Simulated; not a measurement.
Method: DFT PBE, scalar-relativistic, plane waves, PAW. All cells share a 420 eV cutoff and Γ-centred k meshes spaced at most about 0.3 Å⁻¹ (about 0.25 or finer for metals, 2π included). Spin is collinear.

Each guess is relaxed in cell and atoms at zero pressure, on a coarse mesh first where it starts far from rest and then on a converged one. The steps can't lower the symmetry of the start, but it can rise. Energies are static (0 K, no zero-point motion).

Two unrelaxed guesses for VAs2:

A. (collinear spin from parallel moments)

```
CELL_PARAMETERS angstrom
3.03644 0.00000 0.00000
0.00000 3.03644 0.00000
0.00000 0.00000 6.26493
ATOMIC_POSITIONS crystal
V 0.00000 0.00000 0.00000
As 0.50000 0.50000 0.29500
As 0.50000 0.50000 0.70500
```

B. (collinear spin from parallel moments)

```
CELL_PARAMETERS angstrom
4.45372 0.00000 0.00000
-2.22686 3.85703 0.00000
0.00000 0.00000 3.81866
ATOMIC_POSITIONS crystal
V 0.00000 0.00000 0.00000
As 0.33333 0.66667 0.50000
As 0.66667 0.33333 0.50000
```

Problem. Where do they end, and which end is lower?

Solution. A ends lower, by 0.54 eV/atom. A: P4/mmm at 19.3 Å³/atom → P4/mmm at 17.5 Å³/atom; B: P6/mmm at 21.9 Å³/atom → P6/mmm at 16.8 Å³/atom. Counting As atoms around V (those within 1.25 times the shortest such distance or 1.15 times the sum of covalent radii), the end of A has V 8 and the end of B has V 12. The end of A holds As–As pairs (shortest 2.57 Å); in the end of B the shortest As–As distance is 2.66 Å, near bonding range too. End of A. Conventional cell: a = 3.130 Å, c = 5.361 Å. V has 8 As at 2.62 Å and 4 V at 3.13 Å; As has 1 As at 2.57 Å, 4 V at 2.62 Å, 1 As at 2.79 Å and 4 As at 3.13 Å. End of B. Conventional cell: a = 4.687 Å, c = 2.655 Å. V is surrounded by 2 V at 2.66 Å and 12 As at 3.01 Å; around As lie 5 As at 2.66–2.71 Å and 6 V at 3.01 Å.

Ends held by symmetry can be saddle points. Neither end is the lowest form computed: that has space group C2/m (No. 12), is reached from a Materials Project cell and lies 246 meV/atom below the better end. Another magnetic order may lie lower. Some types were kept out of the candidates beforehand, so the set may lack a known form.
